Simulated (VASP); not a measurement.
# CuCl (Nantokite): phonons with PBEsol

Crystal: CuCl (Nantokite).

```
Cu Cl
1.0
     0.00000    2.64977    2.64977
     2.64977    0.00000    2.64977
     2.64977    2.64977    0.00000
Cu Cl
1 1
Cartesian
  0.0000 0.0000 0.0000
  1.3249 1.3249 1.3249
```

```json
{
  "Program": "VASP 6.6.1",
  "Task": "phonons",
  "Functional": "PBEsol",
  "Potentials or basis": "VASP PAW PBE potentials, release 64 (Cu, Cl)",
  "Cutoff": "600 eV",
  "k mesh": "10 × 10 × 10",
  "Occupations": "gaussian, width 0.03 eV",
  "Spin": "no spin polarisation",
  "By perturbation theory": "no",
  "Further INCAR settings": "ALGO = Normal; EDIFF = 1e-08; IBRION = 6; POTIM = 0.015; NSW = 1"
}
```

| Property | Result |
| --- | --- |
| Relaxed volume | 18.59 Å³/atom |
| Relaxed cell | a = 3.746 Å, b = 3.746 Å, c = 3.746 Å, α = 60.00°, β = 60.00°, γ = 60.00° |
| Space group after relaxing (to 0.05 Å) | F-43m (No. 216) |
| Highest phonon frequency at Γ, LO-TO splitting left out | 167 cm⁻¹ |

Final structure:
```
Cu Cl
1.0
     0.00000    2.64910    2.64910
     2.64910    0.00000    2.64910
     2.64910    2.64910    0.00000
Cu Cl
1 1
Direct
  0.00000 0.00000 0.00000
  0.25000 0.25000 0.25000
```

Phonon frequencies in cm⁻¹ (negative: imaginary):
```
              q point        frequencies
(0.000, 0.000, 0.000)  0 0 0 167 167 167
```

It took 2.7 min on 1 thread of Intel(R) Xeon(R) 6975P-C (Granite Rapids) (shared host), peak memory 0.32 GiB.

Caveat: the PAW data sets were made with another functional, which shifts forces and pressure a little; the run has no spin polarisation.
